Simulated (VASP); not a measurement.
Wanted: the native input for a VASP 6.6.1 run.

| Property | Result |
| --- | --- |
| Task | single point |
| Functional | r2SCAN |
| Potentials or basis | VASP PAW PBE potentials, release 64 (Cu, Pd) |
| Cutoff | 520 eV |
| k mesh | 14 × 14 × 14 |
| Occupations | gaussian, width 0.1 eV |
| Spin | no spin polarisation |
| Dipole correction | no |
| Further INCAR settings | ALGO = Normal; EDIFF = 1e-07; NBANDS = 18 |

Crystal: CuPd (Skaergaardite).

```
Cu Pd
1.0
     2.97984    0.00000    0.00000
     0.00000    2.97984    0.00000
     0.00000    0.00000    2.97984
Cu Pd
1 1
Direct
  0.00000 0.00000 0.00000
  0.50000 0.50000 0.50000
```

The input as run:

POSCAR

```
CuPd
1.0
    2.9798362791      0.0000000000      0.0000000000
    0.0000000000      2.9798362791      0.0000000000
    0.0000000000      0.0000000000      2.9798362791
Cu Pd
1 1
Direct
    0.0000000000      0.0000000000      0.0000000000
    0.5000000000      0.5000000000      0.5000000000
```

INCAR.step1

```
  PREC = Accurate
  ENCUT = 520
  ISMEAR = 0
  SIGMA = 0.1
  LREAL = False
  LASPH = True
  NELM = 60
  NBANDS = 18
  GGA = PE
  ALGO = Normal
  EDIFF = 1E-4
  LWAVE = True
  LCHARG = False
```

INCAR.step2

```
  PREC = Accurate
  ENCUT = 520
  EDIFF = 1E-7
  ISMEAR = 0
  SIGMA = 0.1
  LREAL = False
  LASPH = True
  NELM = 60
  ALGO = Normal
  ISIF = 2
  LWAVE = False
  LCHARG = False
  METAGGA = R2SCAN
  LMIXTAU = True
  NBANDS = 18
  ISTART = 1
```

KPOINTS

```
Automatic mesh
0
Gamma
  14 14 14
```

Potentials or basis: VASP PAW PBE potentials, release 64 (Cu, Pd).

Launch:

```bash
$ cat potpaw_PBE.64/Cu/POTCAR potpaw_PBE.64/Pd/POTCAR > POTCAR
$ cp INCAR.step1 INCAR
$ mpirun -np 1 vasp_std > vasp.out
$ cp INCAR.step2 INCAR
$ mpirun -np 1 vasp_std > vasp.out
```

It gave:

```json
{"Pressure": "0.7 GPa", "Band gap on the k mesh": "none (metal or under the smearing width)"}
```

Caveat: the PAW data sets were made with another functional, which shifts forces and pressure a little.

It took 98 s on 1 thread of Intel(R) Xeon(R) Platinum 8488C (Sapphire Rapids), on a shared host, peak memory 0.19 GiB.
